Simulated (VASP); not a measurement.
**TlF: relaxation of cell and atoms with PBEsol**

Crystal: TlF.

```
Tl F
1.0
    -1.88550    1.88550    3.05750
     1.88550   -1.88550    3.05750
     1.88550    1.88550   -3.05750
Tl F
1 1
Cartesian
  0.0000 0.0000 0.0000
  0.0000 0.0000 3.0575
```

```yaml
Program: VASP 6.6.1
Task: relaxation of cell and atoms
Functional: PBEsol
Potentials_or_basis: VASP PAW PBE potentials, release 64 (Tl_d, F)
Cutoff: 600 eV
k_mesh: 10 × 10 × 10
Occupations: gaussian, width 0.02 eV
Spin: no spin polarisation
Dipole_correction: no
Further_INCAR_settings: ALGO = Normal; EDIFF = 1e-06; IBRION = 2; EDIFFG = -0.005; NSW = 100; ISIF = 3
```

- Relaxed volume: 21.00 Å³/atom
- Relaxed cell: a = 3.902 Å, b = 3.902 Å, c = 3.902 Å, α = 120.01°, β = 120.01°, γ = 89.98°
- Space group after relaxing (to 0.05 Å): Fm-3m (No. 225)
- Energy gained by relaxing: 28.5 meV/atom
- Ionic steps: 8
- Pressure after relaxing: 0.0 GPa
- Band gap on the k mesh: 1.82 eV, direct

Step by step:
```
step  energy change (eV)  largest force (eV/Å)  pressure (GPa)  volume (Å³)
   1              0.0000                0.0000            0.20        43.48
   2             -0.0175                0.0000           -0.43        43.64
   3             -0.0448                0.0000           -1.53        43.98
   4             -0.0569                0.0000           -0.20        42.24
   5             -0.0570                0.0000           -0.08        42.11
   6             -0.0570                0.0000           -0.03        42.07
   7             -0.0571                0.0000            0.00        42.04
   8             -0.0571                0.0000            0.02        42.00
```

Final structure:
```
CELL_PARAMETERS angstrom
-1.95053 1.95053 2.75961
1.95053 -1.95053 2.75961
1.95053 1.95053 -2.75961
ATOMIC_POSITIONS crystal
Tl 0.00000 0.00000 0.00000
F 0.50000 0.50000 0.00000
```

Levels at points of the mesh, in eV from the valence-band top:
```
           k point  band 6  band 7  band 8  band 9  band 10  band 11  band 12  band 13  band 14
(0.00, 0.00, 0.00)   -9.36   -5.09   -2.71   -2.71    -2.71     9.98     9.99     9.99    12.06
(0.50, 0.00, 0.00)   -9.30   -5.28   -2.42   -2.42     0.00     1.82     7.43     7.44    11.43
(0.50, 0.50, 0.00)   -9.26   -3.86   -3.07   -3.07    -2.53     3.86     7.11     7.11     8.81
(0.50, 0.50, 0.50)   -9.27   -3.86   -3.07   -3.07    -2.53     3.86     7.11     7.11     8.82
```

It took 2 min on 1 thread of Intel(R) Xeon(R) Platinum 8488C (Sapphire Rapids), with other jobs on the host, peak memory 0.24 GiB.

Caveat: the PAW data sets were made with another functional, which shifts forces and pressure a little; spin-orbit coupling is left out, which as a rule narrows the gap of such compounds by several tenths of an eV. A k mesh can miss the band edges.
